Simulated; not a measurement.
# Spin-resolved density of states of GdS (Fm-3m)

The geometry is a structure from the Materials Project, held fixed and not relaxed.

Settings: LDA, 12×12×12 k mesh, Fermi–Dirac smearing of 0.05 eV. LAPW is all-electron LAPW. Site moments are integrated in spheres about the atoms. DFT+U (Dudarev's form): U = 6.0 eV on Gd f.

The input and its command:

```yaml
crystal:
  lattice:
    - [0.0, 2.7955983963, 2.7955983963]
    - [2.7955983963, 0.0, 2.7955983963]
    - [2.7955983963, 2.7955983963, 0.0]
  atoms:
    - { symbol: Gd, position: [0.0, 0.0, 0.0], spin: 7.0 }
    - { symbol: S, position: [0.5, 0.5, 0.5] }
magnetization:
  spin_polarized: true
kpoints:
  mp_grid: { grid: [12, 12, 12] }
scf:
  occupations: { method: fermi_dirac, width: 0.05 }
hamiltonian:
  xc: lda
  pseudopotentials: { kind: all_electron, lapw: { basis_error: 0.001 } }
  hubbard: { sites: [{ species: Gd, l: f, u_eff: 6 }] }
output:
  forces: true
  stress: true
  eigenvalues: true
  hubbard: { sites: [{ species: Gd, l: f }] }
  populations: true
  dos: { projected: true, de: 0.1, e_range: [-10, 8] }
```

Command: `dft run input.yaml --threads 1 --pin off --max-ram 3072MiB --backend cpu --events-out ev --progress --plain --runs-dir out`

Density of states, smoothed by a Gaussian of 0.15 eV:

```json
{"E − E_F (eV)": "-7.00", "majority (states/eV/cell)": "0.03", "minority (states/eV/cell)": "0.00"}
{"E − E_F (eV)": "-6.75", "majority (states/eV/cell)": "0.15", "minority (states/eV/cell)": "0.06"}
{"E − E_F (eV)": "-6.50", "majority (states/eV/cell)": "0.35", "minority (states/eV/cell)": "0.22"}
{"E − E_F (eV)": "-6.25", "majority (states/eV/cell)": "0.63", "minority (states/eV/cell)": "0.47"}
{"E − E_F (eV)": "-6.00", "majority (states/eV/cell)": "0.82", "minority (states/eV/cell)": "0.75"}
{"E − E_F (eV)": "-5.75", "majority (states/eV/cell)": "0.76", "minority (states/eV/cell)": "0.83"}
{"E − E_F (eV)": "-5.50", "majority (states/eV/cell)": "0.59", "minority (states/eV/cell)": "0.68"}
{"E − E_F (eV)": "-5.25", "majority (states/eV/cell)": "1.00", "minority (states/eV/cell)": "0.59"}
{"E − E_F (eV)": "-5.00", "majority (states/eV/cell)": "2.18", "minority (states/eV/cell)": "1.51"}
{"E − E_F (eV)": "-4.75", "majority (states/eV/cell)": "1.93", "minority (states/eV/cell)": "2.47"}
{"E − E_F (eV)": "-4.50", "majority (states/eV/cell)": "1.27", "minority (states/eV/cell)": "1.83"}
{"E − E_F (eV)": "-4.25", "majority (states/eV/cell)": "0.96", "minority (states/eV/cell)": "1.23"}
{"E − E_F (eV)": "-4.00", "majority (states/eV/cell)": "0.72", "minority (states/eV/cell)": "0.86"}
{"E − E_F (eV)": "-3.75", "majority (states/eV/cell)": "0.39", "minority (states/eV/cell)": "0.38"}
{"E − E_F (eV)": "-3.50", "majority (states/eV/cell)": "0.15", "minority (states/eV/cell)": "0.10"}
{"E − E_F (eV)": "-3.25", "majority (states/eV/cell)": "0.05", "minority (states/eV/cell)": "0.01"}
{"E − E_F (eV)": "-3.00", "majority (states/eV/cell)": "0.01", "minority (states/eV/cell)": "0.00"}
{"E − E_F (eV)": "-2.75", "majority (states/eV/cell)": "0.00", "minority (states/eV/cell)": "0.00"}
{"E − E_F (eV)": "-2.50", "majority (states/eV/cell)": "0.01", "minority (states/eV/cell)": "0.00"}
{"E − E_F (eV)": "-2.25", "majority (states/eV/cell)": "0.04", "minority (states/eV/cell)": "0.00"}
{"E − E_F (eV)": "-2.00", "majority (states/eV/cell)": "0.09", "minority (states/eV/cell)": "0.02"}
{"E − E_F (eV)": "-1.75", "majority (states/eV/cell)": "0.13", "minority (states/eV/cell)": "0.07"}
{"E − E_F (eV)": "-1.50", "majority (states/eV/cell)": "0.17", "minority (states/eV/cell)": "0.11"}
{"E − E_F (eV)": "-1.25", "majority (states/eV/cell)": "0.21", "minority (states/eV/cell)": "0.16"}
{"E − E_F (eV)": "-1.00", "majority (states/eV/cell)": "0.25", "minority (states/eV/cell)": "0.20"}
{"E − E_F (eV)": "-0.75", "majority (states/eV/cell)": "0.31", "minority (states/eV/cell)": "0.24"}
{"E − E_F (eV)": "-0.50", "majority (states/eV/cell)": "0.38", "minority (states/eV/cell)": "0.29"}
{"E − E_F (eV)": "-0.25", "majority (states/eV/cell)": "0.44", "minority (states/eV/cell)": "0.36"}
{"E − E_F (eV)": "0.00", "majority (states/eV/cell)": "0.48", "minority (states/eV/cell)": "0.46"}
{"E − E_F (eV)": "0.25", "majority (states/eV/cell)": "0.53", "minority (states/eV/cell)": "0.52"}
{"E − E_F (eV)": "0.50", "majority (states/eV/cell)": "0.60", "minority (states/eV/cell)": "0.56"}
{"E − E_F (eV)": "0.75", "majority (states/eV/cell)": "0.64", "minority (states/eV/cell)": "0.61"}
{"E − E_F (eV)": "1.00", "majority (states/eV/cell)": "0.68", "minority (states/eV/cell)": "0.62"}
{"E − E_F (eV)": "1.25", "majority (states/eV/cell)": "0.74", "minority (states/eV/cell)": "0.73"}
{"E − E_F (eV)": "1.50", "majority (states/eV/cell)": "0.92", "minority (states/eV/cell)": "1.11"}
{"E − E_F (eV)": "1.75", "majority (states/eV/cell)": "1.12", "minority (states/eV/cell)": "2.37"}
{"E − E_F (eV)": "2.00", "majority (states/eV/cell)": "1.23", "minority (states/eV/cell)": "7.04"}
{"E − E_F (eV)": "2.25", "majority (states/eV/cell)": "1.40", "minority (states/eV/cell)": "11.37"}
{"E − E_F (eV)": "2.50", "majority (states/eV/cell)": "1.54", "minority (states/eV/cell)": "5.90"}
{"E − E_F (eV)": "2.75", "majority (states/eV/cell)": "1.50", "minority (states/eV/cell)": "2.53"}
{"E − E_F (eV)": "3.00", "majority (states/eV/cell)": "1.34", "minority (states/eV/cell)": "1.88"}
```

Task: What spin moment does the cell carry?

Result: 7.12 μB. Site moments (μB): Gd1 7.10, S2 -0.04.

Löwdin populations of d and f shells (filled inner shells left out):

| shell | up | down |
| --- | --- | --- |
| Gd1 5d | 1.28 | 1.08 |
| Gd1 4f | 7.00 | 0.04 |

Further occupied bands lie below the window, the nearest with its top at -8.7 eV.

Spin–orbit coupling is left out although heavy atoms are present. With open f shells a run can end in a state that isn't the lowest. These are results for the start and cell typed. The real compound can order otherwise, in a larger cell, or not at all, since semilocal functionals at zero temperature often overstate magnetism.

The run behind this (2 atoms in its input) took 51 s of wall time on one thread of Arm Neoverse V1, with a peak memory of 0.58 GiB. The host was shared with other jobs. The program was a development build.
